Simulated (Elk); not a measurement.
## Doping RbCl through the nuclear charge of Cl

The nuclei carry fractional charges, and the cell as many electrons: an alchemical model of alloying.

The cell is held:

```
cell (Å)
  0.0000 3.2740 3.2740
  3.2740 0.0000 3.2740
  3.2740 3.2740 0.0000
atom  nuclear charge  fractional position
  1  37.00  0.0000 0.0000 0.0000
  2  17.00  0.5000 0.5000 0.5000
```

The cell is entry 8103714 of the Crystallography Open Database, unrelaxed.

Level of theory: DFT with PBE, scalar-relativistic, in Elk 11.2.3 (with local patches); a Γ-centred 8×8×8 k mesh, Fermi–Dirac smearing of 0.054 eV, R·Kmax = 7.5, lmax = 8, sphere radii Rb 2.86, Cl 2.42 bohr, no spin polarisation. all-electron APW+lo with Dirac cores.

The Elk basis is close to the shipped one, so empty levels can be off by a tenth of an eV or more.

Atom 2 changes charge, and the electrons follow. The Rb 3d5/2 level counts as depth below the Fermi level (valence top where gapped). N(EF) comes from the interpolated density of states, gaps from the mesh and a band path.

```tsv
charges	gap (eV)	N(EF), interpolated DOS (states/eV/atom)	sphere electrons − Z, atom 2	interstitial electrons	Rb 3d5/2 (eV)
17.00 (Cl)	5.10	0	-0.768	2.053	95.18
17.10 (Cl–Ar)	0.00	0.10	-0.771	?	101.02
17.30 (Cl–Ar)	0.00	0.32	-0.781	2.057	101.29
host + 0.30 e on a uniform background	0.00	0.31	-0.753	2.296	101.28
```

Q: Give the missing entry: row "17.10 (Cl–Ar)", column "interstitial electrons".

A: 2.054.

Time and hardware: 4 timed runs behind this (inputs of 2 atoms) took 12 s of wall time each, on one thread of Intel Xeon 6975P-C (Granite Rapids). Launch command: `OMP_NUM_THREADS=1 elk`. The machines were shared with other jobs, which can slow a run.
